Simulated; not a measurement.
# Sr2CuO3 (Immm): notebook

One crystal, Sr2CuO3, is run at these levels: PBE, LDA; tasks: band structure.

Program: an electronic-structure code. These are calculated values, not measurements. Logs are shortened: lines on timing, memory, paths and dates and some standing lists are left out, and cuts for length are marked.

**1. Starting point**

It takes space group Immm (No. 71, orthorhombic). Conventional cell: a = 3.485 Å, b = 3.912 Å, c = 12.688 Å, α = 90.00°, β = 90.00°, γ = 90.00°. Sr (site symmetry mm2) is surrounded by 7 O at 2.52 to 2.62 Å. Cu (site symmetry mmm) has 4 O at 1.95 to 1.96 Å as nearest neighbours. Around O (site symmetry mmm) lie 2 Cu at 1.96 Å. O (site symmetry mm2) is surrounded by 1 Cu at 1.95 Å.

**2. Band structure, PBE**

input.yaml

```yaml
crystal:
  lattice:
    - [-1.7425, 1.956, 6.344]
    - [1.7425, -1.956, 6.344]
    - [1.7425, 1.956, -6.344]
  atoms:
    - { symbol: Sr, position: [0.8524, 0.3524, 0.5] }
    - { symbol: Sr, position: [0.1476, 0.6476, 0.5] }
    - { symbol: Cu, position: [0.5, 0.0, 0.5] }
    - { symbol: O, position: [0.0, 0.0, 0.0] }
    - { symbol: O, position: [0.654, 0.154, 0.5] }
    - { symbol: O, position: [0.346, 0.846, 0.5] }
hamiltonian:
  xc: pbe
  pseudopotentials: { kind: paw }
kpoints:
  mp_grid: { grid: [7, 7, 7] }
  band_path:
    path:
      - [[0.0, 0.0, 0.0], [-0.2688607619, 0.2688607619, 0.2688607619], [-0.4950950209, 0.4950950209, 0.042626503], [-0.5, 0.5, 0.0], [-0.75, 0.25, 0.25], [-0.5, 0.0, 0.5], [-0.7311392381, -0.2688607619, 0.7311392381], [-0.5, -0.5, 0.5], [0.0, 0.0, 0.0], [-0.2737657411, 0.2737657411, -0.2737657411], [-0.5, 0.0, 0.0], [-0.75, 0.25, 0.25]]
      - [[-0.5049049791, 0.5049049791, -0.042626503], [-0.2737657411, 0.2737657411, -0.2737657411]]
      - [[-0.7262342589, -0.2737657411, 0.2737657411], [-0.5, -0.5, 0.5]]
    npoints: 14
scf:
  occupations: { method: fermi_dirac, width: 0.05 }
  n_extra_bands: 15
output:
  forces: true
  stress: true
  eigenvalues: true
  fatbands: true
```

Potentials or basis: built-in PAW.

Command:

```
> dft run input.yaml --threads 2 --pin off --max-ram 5632MiB --backend cpu --events-out ev --progress --plain --runs-dir out
```

What it wrote:

```text
Warning: RAYON_NUM_THREADS=2 ignored (pool sized by the plan → 2); use --threads N
basis.fft_grid_basis auto: the FFT boxes are laid along the combinations [[1, 0, 1], [0, 1, 1], [0, 0, 1]] of the cell's own vectors, 3.912, 3.485 and 6.864 Å long. The dense box has 27×24×48 points. Along the cell's own vectors, as sized, it would have 48×48×48, 3.56 times as many. Of the 8 symmetry operations that the crystal satisfies within crystal.symmetry.tolerance (time reversal apart; of a slab, those that keep its plane) the dense box along the cell's own vectors carries 8, and the one as laid loses 6 of those. basis.fft_grid_basis: typed keeps the cell's own vectors: state it where this run's energies or levels are differenced outside the engine with another run's, or held beside a run that keeps those vectors.
scf.n_extra_bands = 15 over 29 filled bands (N_el = 57.0): the run solves 44 bands
Engine: dft, aarch64-unknown-linux-gnu
Pseudopotentials: kind: paw
Pseudopotential: Sr, paw, valence charge 10, recommended cutoff 420 eV (normal), Sr.paw
Pseudopotential: Cu, paw, valence charge 19, recommended cutoff 420 eV (normal), Cu.paw
Pseudopotential: O, paw, valence charge 6, recommended cutoff 420 eV (normal), O.paw
Functional definition: PBE
  parameter kappa = 0.804
  parameter beta = 0.06672455060314922
  exchange = pbe_x(kappa = kappa, mu = beta*pi^2/3)
  correlation = pbe_c(beta = beta)
Crystal: 6 atoms, lattice volume = 86.490 Å³
Basis set: ecut = 420 eV, 1699 PW (Γ), FFT grids on a1+a3, a2+a3, a3, exchange–correlation on 54×48×96 points (8 copies of the dense FFT grid, shifted against one another)
Bands: 44, of which v1, the nominal top of the filled ones, is band 29 counted from 1 (28 counted from 0)
Symmetry: 8 space group operations
Space group: Immm (ITA 71), of the structure as read, at distance tolerance 4.4e-5 Å
k-points: 64 of 343
Non-local potential: Sr, projectors of the file, l = 0: 3, l = 1: 2, l = 2: 2
Non-local potential: Cu, projectors of the file, l = 0: 3, l = 1: 2, l = 2: 3, l = 3: 1
Non-local potential: O, projectors of the file, l = 0: 2, l = 1: 2, l = 2: 1
PAW form: soft (Blöchl's): semilocal exchange-correlation on the pseudo side does not see the compensation charge
PAW one-centre angular grid: Sr, 110 points (default); XC on 64 Gauss nodes
PAW one-centre angular grid: Cu, 590 points (default); XC on 64 Gauss nodes
PAW one-centre angular grid: O, 110 points (default); XC on 64 Gauss nodes
Initial density: superposition of atomic densities (neutral atoms: chi_scale 0, normalization atom), corrected by the library's trained network
Initial wavefunctions: pseudopotential atomic-orbital guess
Functional: x = pbe(κ = 0.804, μ = 0.2195149727645171), c = pbe(β = 0.06672455060314922)
SCF iter   1: F=—  HF=-15420.932215 eV  |F-HF|=—  |Δ(HF+E_count)|=         —  Δρ=1.93e-3  dr2=2.00e-3  ethr=1.77e-3  ⟨swp⟩=7.5  Hψ=14339  notcnv=0  defer=198
preconditioner: auto → Kerker (q_TF=auto, 2.545 Å⁻¹)  [metal: Δε(μ)=0.054 eV  Ē_g=15.841 eV  σ=0.050 eV  W_gap=0.26  n_scr=24 (ndim 8)  ℏωp=26.8 eV  f_vac=0.010  D(μ)=1.75/eV (n_scr^D=10)]
SCF iter   2: F=—  HF=-15420.936969 eV  |F-HF|=—  |Δ(HF+E_count)|=   4.75e-3  Δρ=1.27e-3  dr2=1.01e-3  ethr=3.50e-6  ⟨swp⟩=3.5  Hψ=6170  notcnv=0  defer=418
SCF iter   3: F=—  HF=-15420.937021 eV  |F-HF|=—  |Δ(HF+E_count)|=   5.25e-5  Δρ=6.21e-4  dr2=3.03e-4  ethr=1.77e-6  ⟨swp⟩=2.2  Hψ=3219  notcnv=0  defer=418
SCF iter   4: F=—  HF=-15420.937071 eV  |F-HF|=—  |Δ(HF+E_count)|=   4.96e-5  Δρ=2.70e-4  dr2=6.39e-5  ethr=5.31e-7  ⟨swp⟩=2.0  Hψ=3116  notcnv=0  defer=418
SCF iter   5: F=—  HF=-15420.936955 eV  |F-HF|=—  |Δ(HF+E_count)|=   1.16e-4  Δρ=1.07e-4  dr2=1.33e-5  ethr=1.12e-7  ⟨swp⟩=2.0  Hψ=4049  notcnv=0  defer=418
SCF iter   6: F=—  HF=-15420.936956 eV  |F-HF|=—  |Δ(HF+E_count)|=   6.97e-7  Δρ=3.22e-5  dr2=2.86e-6  ethr=2.33e-8  ⟨swp⟩=2.4  Hψ=3707  notcnv=0  defer=418
SCF iter   7: F=—  HF=-15420.936956 eV  |F-HF|=—  |Δ(HF+E_count)|=   8.85e-9  Δρ=1.86e-5  dr2=9.22e-7  ethr=5.02e-9  ⟨swp⟩=2.0  Hψ=3635  notcnv=0  defer=418
SCF iter   8: F=—  HF=-15420.936956 eV  |F-HF|=—  |Δ(HF+E_count)|=   1.51e-7  Δρ=1.34e-5  dr2=2.76e-7  ethr=1.62e-9  ⟨swp⟩=2.4  Hψ=3515  notcnv=0  defer=418
SCF iter   9: F=—  HF=-15420.936956 eV  |F-HF|=—  |Δ(HF+E_count)|=   3.50e-8  Δρ=9.32e-6  dr2=1.23e-7  ethr=1.75e-10  ⟨swp⟩=10.5  Hψ=13454  notcnv=0
SCF iter  10: F=-15420.936956 eV  HF=-15420.936956 eV  |F-HF|=1.99e-9  |Δ(HF+E_count)|=   2.98e-8  Δρ=1.11e-6  dr2=1.25e-9  ethr=1.75e-10  ⟨swp⟩=4.8  Hψ=8109  notcnv=0
SCF 1 converged in 10 iterations: F = -15420.936956 eV  dr2 = 1.25e-9
NSCF: frozen V_eff on 185 k-points
SCF converged after 10 iterations
Free energy (F): -15420.936956 eV
Harris-Foulkes:  -15420.936956 eV  (|F-HF|=1.99e-9)
Internal energy: -15420.923318 eV  (E = F + TS)
E sigma→0 (E₀):  -15420.930137 eV
Entropy (-TS):   -0.013638 eV (-2.273 meV/atom)
Fermi energy:    10.616198 eV
--- Per-component energies (eV) ---
  E_band       = -566.455788
  E_kinetic    = 1319.080737
  E_local      = -8069.331228  (includes V_loc(G=0)·N_el)
  E_nonlocal   = 936.471607
  E_hartree    = 3303.700982
  E_xc         = -661.530539
  E_vxc        = -727.396959  (∫ρ·V_xc dr)
  E_paw        = -7522.202770  (= ΣΔE_a)
  E_vpaw       = -632.687406  (= ΣTr[D̂ρ^β])
  E_aug_tail   = 0.007652  (compensation charges beyond the density's cutoff)
  E_ewald      = -4727.119759
  E_smearing   = -0.013638  (= −TS)
  E_closure    = 0.000000  (closes the sum)
  Σ components = -15420.936956   (vs F -15420.936956, Δ=0.00e0)
--- Forces (eV/Å), atoms counted from 1 ---
  atom   1  Sr     0.00000000     0.00000000     0.11766164
  atom   2  Sr     0.00000000    -0.00000000    -0.11766164
  atom   3  Cu     0.00000000     0.00000000     0.00000000
  atom   4  O      0.00000000     0.00000000     0.00000000
  atom   5  O      0.00000000     0.00000000     0.18790937
  atom   6  O      0.00000000    -0.00000000    -0.18790937
  max |Σ_I F_I| component: 0.00e0 eV/Å
--- Stress (GPa, compression-positive) ---
        3.220502      -0.000000       0.000000
       -0.000000       3.965812       0.000000
        0.000000       0.000000       2.332473
  P = ⅓ Tr σ = 3.1729 GPa (31.729 kbar)
--- Band table (eV; the first three rows and the last of 64) ---
  k-point 0: bands = ["-102.5123", "-59.9632", "-59.9527", "-59.7242", "-23.3951", "-23.2962", "-8.0877", "-7.1482", "-6.9476", "-5.4686", "-5.2950", "-5.1804", "-5.0830", "-5.0331", "-4.8562", "5.6102", "5.9955", "6.4608", "6.8583", "7.0460", "7.1364", "7.4128", "7.5526", "8.3535", "8.5217", "8.6919", "8.8644", "8.9854", "9.0724", "12.0679", "13.5406", "14.2529", "15.9551", "15.9867", "16.4840", "17.0266", "17.4848", "17.5947", "18.1083", "18.5440", "19.6537", "20.9807", "22.2427", "22.6658"]
  k-point 1: bands = ["-102.5123", "-59.9632", "-59.9527", "-59.7243", "-23.3694", "-23.2860", "-8.0283", "-7.3546", "-7.1996", "-5.4442", "-5.3438", "-5.1805", "-4.8964", "-4.8442", "-4.8275", "5.3275", "5.6781", "6.0644", "6.7754", "6.8821", "7.0011", "7.2657", "7.7190", "8.1860", "8.4606", "8.5346", "8.6666", "8.8819", "9.7301", "12.7118", "14.1926", "15.0021", "15.9114", "16.4950", "16.7341", "16.9653", "17.5952", "18.0528", "18.6525", "19.1236", "19.7691", "20.5549", "21.3295", "23.2684"]
  k-point 2: bands = ["-102.5123", "-59.9633", "-59.9527", "-59.7247", "-23.3124", "-23.2642", "-7.9519", "-7.3837", "-7.3202", "-5.6684", "-5.4891", "-5.2176", "-4.9282", "-4.8708", "-4.7540", "4.5879", "5.5535", "5.7716", "6.3128", "6.6981", "7.1511", "7.2632", "7.6118", "8.2990", "8.4665", "8.5806", "8.6579", "8.9105", "10.6469", "13.1815", "14.8554", "15.2502", "16.6205", "16.6915", "17.3774", "17.5672", "17.9670", "18.7208", "19.2993", "19.8064", "19.9178", "21.5188", "21.6729", "22.4272"]
  k-point 63: bands = ["-102.5123", "-59.9632", "-59.9527", "-59.7243", "-23.3578", "-23.3064", "-8.2525", "-7.1569", "-6.7322", "-5.4608", "-5.4591", "-5.2814", "-5.2488", "-4.9125", "-4.6934", "5.6223", "6.0128", "6.7503", "6.7523", "6.8551", "6.9815", "7.5105", "7.5119", "7.8588", "8.0563", "8.3415", "8.9342", "8.9700", "9.0697", "13.0975", "14.4938", "14.7999", "15.6263", "15.6552", "16.4318", "17.1556", "17.9127", "18.3389", "18.6630", "18.7452", "19.5306", "20.0538", "21.9778", "21.9851"]
```

Wall time 27 s (2 threads of Arm Neoverse V1, shared host); peak memory 0.56 GiB.

Results:

```yaml
Free_energy: -15420.9370 eV
Pressure: 3.2 GPa
Largest_force: 0.188 eV/Å
Band_gap_on_the_k_mesh: none (metal or under the smearing width)
```

Forces in eV/Å, atoms in the order of the input:
```
Sr   0.000  0.000  0.118
Sr   0.000  0.000 -0.118
Cu   0.000  0.000  0.000
O    0.000  0.000  0.000
O    0.000  0.000  0.188
O    0.000  0.000 -0.188
```

Levels at the corners of the path, in eV from the Fermi level:
```
point  band 26  band 27  band 28  band 29  band 30  band 31
    Γ    -1.92    -1.75    -1.63    -1.54     1.45     2.92
    X    -2.20    -2.19    -2.10    -1.28     3.24     4.97
    L    -1.71    -1.66    -1.50     0.62     1.05     4.15
    T    -1.68    -1.65    -1.49     0.65     0.95     4.12
    W    -1.79    -1.65    -1.49     0.63     1.03     3.70
    R    -2.22    -2.12    -2.10    -1.31     3.24     5.09
   X1    -2.20    -2.19    -2.10    -1.28     3.24     4.97
    Z    -2.16    -1.62    -1.55    -1.42     2.09     3.62
    Γ    -1.92    -1.75    -1.63    -1.54     1.45     2.92
    Y    -1.80    -1.58    -1.53     0.52     4.23     4.42
    S    -1.82    -1.56    -1.49     0.55     4.25     4.56
    W    -1.79    -1.65    -1.49     0.63     1.03     3.70
   L1    -1.71    -1.66    -1.50     0.62     1.05     4.15
    Y    -1.80    -1.58    -1.53     0.52     4.23     4.42
   Y1    -1.80    -1.58    -1.53     0.52     4.23     4.42
    Z    -2.16    -1.62    -1.55    -1.42     2.09     3.62
```

Caveat: the pressure holds a Pulay correction of +0.4 GPa for the finite cutoff; an odd number of electrons without spin polarisation forces a metal; a magnetic or distorted state may lie lower; the run has no spin polarisation; semilocal functionals often make such compounds metallic where correlation or magnetic order opens a gap, which also shifts bond lengths.

**3. Band structure, LDA**

input.yaml: that of step 2 with these lines changed.

```diff
@@ -13,3 +13,3 @@
 hamiltonian:
-  xc: pbe
+  xc: lda
   pseudopotentials: { kind: paw }
@@ -30,2 +30,2 @@
   eigenvalues: true
-  fatbands: true
+  fatbands: false
```

Potentials or basis: built-in PAW.

Command:

```
> dft run input.yaml --threads 2 --pin off --max-ram 5632MiB --backend cpu --events-out ev --progress --plain --runs-dir out
```

What it wrote:

```text
Warning: RAYON_NUM_THREADS=2 ignored (pool sized by the plan → 2); use --threads N
[... 81 lines left out ...]
  k-point 2: bands = ["-102.1271", "-60.0256", "-60.0111", "-59.7779", "-23.5163", "-23.4663", "-8.1146", "-7.5509", "-7.4816", "-5.9248", "-5.7330", "-5.4481", "-5.1098", "-5.0640", "-4.9275", "4.0764", "5.0488", "5.3083", "5.8611", "6.2487", "6.6897", "6.8171", "7.1466", "7.8738", "8.0403", "8.1451", "8.2205", "8.4878", "10.1547", "12.6929", "14.3116", "14.6932", "16.1287", "16.1891", "16.8976", "17.1158", "17.5069", "18.2884", "18.8538", "19.3320", "19.3884", "21.0430", "21.0534", "21.9532"]
  k-point 63: bands = ["-102.1271", "-60.0256", "-60.0111", "-59.7776", "-23.5634", "-23.5101", "-8.4274", "-7.3079", "-6.8348", "-5.7013", "-5.6994", "-5.5139", "-5.4803", "-5.1118", "-4.8822", "5.1253", "5.5244", "6.2937", "6.3036", "6.4042", "6.5244", "7.0484", "7.0700", "7.4094", "7.6241", "7.9151", "8.5150", "8.5418", "8.5709", "12.5738", "13.9638", "14.2213", "15.0973", "15.1510", "15.9427", "16.6652", "17.4630", "17.8842", "18.2540", "18.3196", "19.1153", "19.4061", "21.4043", "21.4277"]
```

bands.tsv:

```text
[... 210 lines left out ...]
8.034687	-112.251636	-70.150157	-70.135669	-69.901984	-33.705708	-33.645482	-18.510190	-17.315101	-16.921557	-15.864377	-15.746335	-15.623033	-15.583976	-15.388813	-15.054373	-4.999569	-4.580903	-3.755049	-3.749709	-3.546436	-3.478690	-3.103907	-3.032952	-2.850355	-2.169045	-2.090994	-1.638446	-1.470515	-1.343839	2.040554	3.589387	3.608356	4.628396	4.944098	5.387763	6.945687	7.081031	7.875238	7.884893	8.073742	8.429265	9.469535	11.313120	11.534215
```

Run time: 19 s. Hardware: 2 threads of Arm Neoverse V1, shared host; peak memory 0.55 GiB.

Results:

| Quantity | Value |
| --- | --- |
| Free energy | -15115.7961 eV |
| Pressure | -6.2 GPa |
| Largest force | 0.182 eV/Å |
| Band gap on the k mesh | none (metal or under the smearing width) |

Forces on the atoms (eV/Å):
```
Sr   0.000  0.000  0.182
Sr   0.000  0.000 -0.182
Cu   0.000  0.000  0.000
O    0.000  0.000  0.000
O    0.000  0.000 -0.169
O    0.000  0.000  0.169
```

Levels at the corners of the path, in eV from the Fermi level:
| point | band 25 | band 26 | band 27 | band 28 | band 29 | band 30 | band 31 | band 32 |
| --- | --- | --- | --- | --- | --- | --- | --- | --- |
| Γ | -2.02 | -1.85 | -1.68 | -1.65 | -1.47 | 1.42 | 2.86 | 3.54 |
| X | -2.55 | -2.16 | -2.13 | -2.04 | -1.28 | 3.26 | 4.91 | 5.25 |
| L | -2.17 | -1.65 | -1.58 | -1.42 | 0.62 | 1.03 | 4.10 | 4.65 |
| T | -2.16 | -1.62 | -1.58 | -1.41 | 0.66 | 0.93 | 4.07 | 4.65 |
| W | -1.96 | -1.72 | -1.59 | -1.41 | 0.63 | 1.01 | 3.65 | 5.23 |
| R | -2.55 | -2.18 | -2.06 | -2.03 | -1.31 | 3.26 | 5.03 | 5.16 |
| X1 | -2.55 | -2.16 | -2.13 | -2.04 | -1.28 | 3.26 | 4.91 | 5.25 |
| Z | -2.17 | -2.09 | -1.64 | -1.47 | -1.34 | 2.04 | 3.59 | 3.61 |
| Γ | -2.02 | -1.85 | -1.68 | -1.65 | -1.47 | 1.42 | 2.86 | 3.54 |
| Y | -2.18 | -1.73 | -1.50 | -1.46 | 0.52 | 4.24 | 4.37 | 4.99 |
| S | -2.21 | -1.75 | -1.48 | -1.43 | 0.55 | 4.26 | 4.52 | 4.87 |
| W | -1.96 | -1.72 | -1.59 | -1.41 | 0.63 | 1.01 | 3.65 | 5.23 |
| L1 | -2.17 | -1.65 | -1.58 | -1.42 | 0.62 | 1.03 | 4.10 | 4.65 |
| Y | -2.18 | -1.73 | -1.50 | -1.46 | 0.52 | 4.24 | 4.37 | 4.99 |
| Y1 | -2.18 | -1.73 | -1.50 | -1.46 | 0.52 | 4.24 | 4.37 | 4.99 |
| Z | -2.17 | -2.09 | -1.64 | -1.47 | -1.34 | 2.04 | 3.59 | 3.61 |

Caveat: the pressure holds a Pulay correction of +0.6 GPa for the finite cutoff; an odd number of electrons without spin polarisation forces a metal; a magnetic or distorted state may lie lower; the run has no spin polarisation; semilocal functionals often make such compounds metallic where correlation or magnetic order opens a gap, which also shifts bond lengths; the PAW data sets come from PBE, with cores solved anew for the run's functional, which leaves a small shift of forces and pressure.

(Part 1 of 2 ends here.)
